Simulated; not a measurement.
# Yb3PbO: settings compared

The input file (plane waves):

```yaml
crystal:
  lattice:
    - [4.879155, 0.0, 0.0]
    - [0.0, 4.879155, 0.0]
    - [0.0, 0.0, 4.879155]
  atoms:
    - { symbol: Pb, position: [0.0, 0.0, 0.0] }
    - { symbol: O, position: [0.5, 0.5, 0.5] }
    - { symbol: Yb, position: [0.0, 0.5, 0.5] }
    - { symbol: Yb, position: [0.5, 0.0, 0.5] }
    - { symbol: Yb, position: [0.5, 0.5, 0.0] }
  symmetry: { tolerance: 0.0003 }
kpoints:
  mp_grid: { grid: [4, 4, 4], shift: [0, 0, 0] }
magnetization:
  spin_polarized: false
scf:
  occupations: { method: fermi_dirac }
hamiltonian:
  pseudopotentials: { kind: paw }
  xc: r2scan
basis:
  ecutwfc: 500
output:
  forces: true
  stress: true
  eigenvalues: true
```

Launch command:

```bash
dft run input.yaml --threads 1 --pin off --max-ram 2560MiB --backend cpu --events-out ev --progress --plain --runs-dir out
```

Origin of the cell: a database entry, scaled a little.

The smearing width isn't typed, so it takes its default of 0.1 eV.

Output of this run (shortened):

```
SCF iter   1: F=—  HF=-53912.919126 eV  Δρ=3.27e-2  dr2=9.97e-1  dr2_τ=6.21e-2
SCF iter   2: F=—  HF=-53915.089972 eV  Δρ=1.73e-1  dr2=2.78e1  dr2_τ=6.52e-2  defer=16  recentre
SCF iter   3: F=—  HF=-53912.906201 eV  Δρ=2.04e-2  dr2=3.94e-1  dr2_τ=1.52e-3
SCF iter   4: F=—  HF=-53912.834390 eV  Δρ=3.34e-3  dr2=1.79e-2  dr2_τ=1.16e-3  defer=7
SCF iter   5: F=—  HF=-53912.835960 eV  Δρ=2.99e-3  dr2=1.11e-2  dr2_τ=6.26e-4  defer=7
SCF iter   6: F=—  HF=-53912.834598 eV  Δρ=1.17e-3  dr2=2.46e-3  dr2_τ=2.18e-5  defer=7
SCF iter   7: F=—  HF=-53912.835086 eV  Δρ=2.25e-3  dr2=5.19e-3  dr2_τ=2.05e-5  defer=7  recentre
SCF iter   8: F=—  HF=-53912.834449 eV  Δρ=8.52e-4  dr2=7.74e-4  dr2_τ=9.53e-7  defer=7
SCF iter   9: F=—  HF=-53912.834349 eV  Δρ=5.36e-5  dr2=5.02e-6  dr2_τ=1.56e-6  defer=7
SCF iter  10: F=—  HF=-53912.834352 eV  Δρ=5.74e-5  dr2=3.94e-6  dr2_τ=6.81e-8  defer=7
SCF iter  11: F=-53912.834352 eV  HF=-53912.834352 eV  Δρ=1.03e-5  dr2=9.58e-8  dr2_τ=5.95e-9
SCF 1 converged in 11 iterations: F = -53912.834352 eV  dr2 = 9.58e-8
SCF converged after 11 iterations
Free energy (F): -53912.834352 eV
Harris-Foulkes:  -53912.834352 eV  (|F-HF|=2.75e-8)
Internal energy: -53912.697598 eV  (E = F + TS)
E sigma→0 (E₀):  -53912.765975 eV
Entropy (-TS):   -0.136754 eV (-27.351 meV/atom)
Fermi energy:    14.084961 eV
--- Per-component energies (eV) ---
  E_band       = 212.102682
  E_kinetic    = 1538.646904
  E_local      = -19157.157136  (includes V_loc(G=0)·N_el)
  E_nonlocal   = 2035.588729
  E_hartree    = 8354.561380
  E_xc         = -765.046270
  E_vxc        = -940.340535  (∫ρ·V_xc dr)
  E_paw        = -32691.882736  (= ΣΔE_a)
  E_vpaw       = -33.714938  (= ΣTr[D̂ρ^β])
  E_aug_tail   = 0.001028  (compensation charges beyond the density's cutoff)
  E_vtau       = 59.925592  (kinetic-family band-sum trace: ∫τ·v_τ [+ j·A + Jᵃ·Aᵃ] dr)
  E_ewald      = -13230.890677
  E_core_change = 3.481180  (= ΣΔE_core)
  E_smearing   = -0.136754  (= −TS)
  Σ components = -53912.834352   (vs F -53912.834352, Δ=0.00e0)
--- Forces (eV/Å), atoms counted from 1 ---
  atom   1  Pb    -0.000000    -0.000000    -0.000000
  atom   2  O      0.000000     0.000000     0.000000
  atom   3  Yb     0.000000     0.000000     0.000000
  atom   4  Yb    -0.000000    -0.000000    -0.000000
  atom   5  Yb     0.000000    -0.000000     0.000000
  max |Σ_I F_I| component: 0.0 eV/Å
--- Stress (GPa, compression-positive) ---
       -3.377844       0.000000       0.000000
       -0.000000      -3.377844       0.000000
        0.000000       0.000000      -3.377844
  P = ⅓ Tr σ = -3.3778 GPa (-33.778 kbar)
```

The same input was run again with these changes:

1. `magnetization` { spin_polarized: false } → { spin_polarized: true } (starts: flip); `scf.eigensolver.kind` default → davidson; typed moments: none
2. `hamiltonian.xc` r2scan → pbe; `scf.occupations.method` fermi_dirac → gaussian; `scf.occupations.width` default → 0.001
3. `hamiltonian.dispersion` default → d3bjatm; `scf.lower_state_search` default → "off"
4. `basis.xc_grid` default → 2

```tsv
run	end	SCF iterations	P (GPa)	max force component (eV/Å)	moment (μB)	ΔE(σ→0) (meV/atom)
base	converged	11	-3.38	0.000	–	0
1	converged	24	-3.38	0.000	0.00	0.00
2	converged	8	-1.43	0.000	–	–
3	converged	11	-4.19	0.000	–	–
4	converged	11	-3.38	0.000	–	0.08
```

Energies are compared only where functional, datasets, charge and starting cell are the same.

Caveats of the base run: f shells without a U or exact exchange are poorly placed; no spin polarisation, so a magnetic state may lie lower; no spin-orbit coupling, though heavy elements are present; the k mesh is coarse if the cell is a metal.

Run 1: spin is on but no moment was typed.

The base run ran for 13 s on 1 thread of Arm Neoverse V2, with other jobs on the host, peak memory 0.61 GiB, from the program's own first density.
